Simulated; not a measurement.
Crystal: Ti3In.

```
In Ti
1.0
     4.15623    0.00000    0.00000
     0.00000    4.15623    0.00000
     0.00000    0.00000    4.15623
In Ti
1 3
Direct
  0.00000 0.00000 0.00000
  0.50000 0.50000 0.00000
  0.50000 0.00000 0.50000
  0.00000 0.50000 0.50000
```

The cell comes from a database or a generator and needn't be the stable form of this composition.

Base run:

```yaml
Program: an electronic-structure code
Functional: PBEsol
Potentials_or_basis: all-electron LAPW, scalar-relativistic
Cutoff: 204 eV (chosen from the basis error)
Basis_error_allowed: 0.002 eV/atom
k_mesh: 7 × 7 × 7
Occupations: fermi-dirac, width 0.05 eV
Spin: no spin polarisation
```

Its results: pressure -3.7 GPa.

Q: The run is repeated on the same cell with these changes: functional from PBEsol to LDA. What comes out?

A: Pressure -7.7 GPa.

LDA binds more tightly than PBEsol, so the same cell stands under less pressure.

Wall time of the runs with 4 atoms in the input: LDA band structure, 9.6 s; PBEsol band structure, 9.8 s. They ran on 2 threads of Arm Neoverse V2. The times give a sense of scale, and aren't a controlled comparison. The hosts were shared, and the program was a development build.
